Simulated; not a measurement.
# TiPd: equation of state

The task here is to estimate one member of a computed series from the others.

Program: an electronic-structure code. Level of theory: DFT LDA, scalar-relativistic. These are calculated values, not measurements.

## The system as given

The structure is cubic, space group Pm-3m (No. 221). The conventional cell has a = 3.176 Å, b = 3.176 Å, c = 3.176 Å, α = 90.00°, β = 90.00°, γ = 90.00°. Ti (site symmetry m-3m) has 8 Pd at 2.75 Å as nearest neighbours. Pd (site symmetry m-3m) is surrounded by 8 Ti at 2.75 Å.

As a file:

```cif
data_structure
_symmetry_space_group_name_H-M 'P 1'
_symmetry_Int_Tables_number 1
_cell_length_a 3.1758
_cell_length_b 3.1758
_cell_length_c 3.1758
_cell_angle_alpha 90.000
_cell_angle_beta 90.000
_cell_angle_gamma 90.000
_cell_volume 32.03
loop_
_atom_site_label
_atom_site_type_symbol
_atom_site_fract_x
_atom_site_fract_y
_atom_site_fract_z
_atom_site_occupancy
Ti1 Ti 0.50000 0.50000 0.50000 1
Pd1 Pd 0.00000 0.00000 0.00000 1
```

The cell is one relaxed in the Materials Project, used as it stands.

Atoms are numbered in the order of the input: Ti1, Pd2.

Set-up of the first run:

Input file input.yaml:

```yaml
crystal:
  lattice:
    - [3.1328785223, 0.0, 0.0]
    - [0.0, 3.1328785223, 0.0]
    - [0.0, 0.0, 3.1328785223]
  atoms:
    - { symbol: Ti, position: [0.5, 0.5, 0.5] }
    - { symbol: Pd, position: [0.0, 0.0, 0.0] }
kpoints:
  mp_grid: { grid: [13, 13, 13] }
scf:
  occupations: { method: fermi_dirac, width: 0.05 }
hamiltonian:
  xc: lda
  pseudopotentials: { kind: all_electron, lapw: { basis_error: 0.0005 } }
output:
  forces: true
  stress: true
  eigenvalues: true
```

Launch:

```sh
> dft run input.yaml --threads 1 --pin off --max-ram 2048MiB --backend cpu --events-out ev --progress --plain --runs-dir out
```

Among the steps run: Volume × 0.96, LAPW; Volume × 0.96, PAW; Volume × 0.96, crystal datasets; Volume × 0.98, LAPW; Volume × 0.98, PAW; Volume × 1.02, LAPW; Volume × 1.02, PAW; Volume × 1.04, LAPW; Volume × 1.04, PAW; Volume × 1.04, crystal datasets.

One table of the session follows, with a row left open; its other results are not shown here.

It belongs to the step «The equation of state». 

```
          method  volume (Å³/atom)  pressure (GPa)
            LAPW            15.374           -5.06
            LAPW            15.695           -8.22
            LAPW            16.015          -11.04
            LAPW            16.335          -13.54
            LAPW            16.656               ?
             PAW            15.374           -5.06
             PAW            15.695           -8.22
             PAW            16.015          -11.03
             PAW            16.335          -13.53
             PAW            16.656          -15.74
crystal datasets            15.374           -5.05
crystal datasets            16.015          -11.04
crystal datasets            16.656          -15.74
```

Q: Estimate the row for LAPW, 16.656 from the others.

**Answer.** pressure (GPa): -15.75. In the column «pressure (GPa)» it is the lowest.

Limits of these values: Warnings in the runs' records: gradients without spin orbit, crystal datasets made, printed levels off.

Timing: 13 timed runs behind this (inputs of 2 atoms) needed 3.8 to 37 s of wall time each (median 15 s), on one thread of Arm Neoverse V1. The hosts were shared with other jobs. The program was a development build.
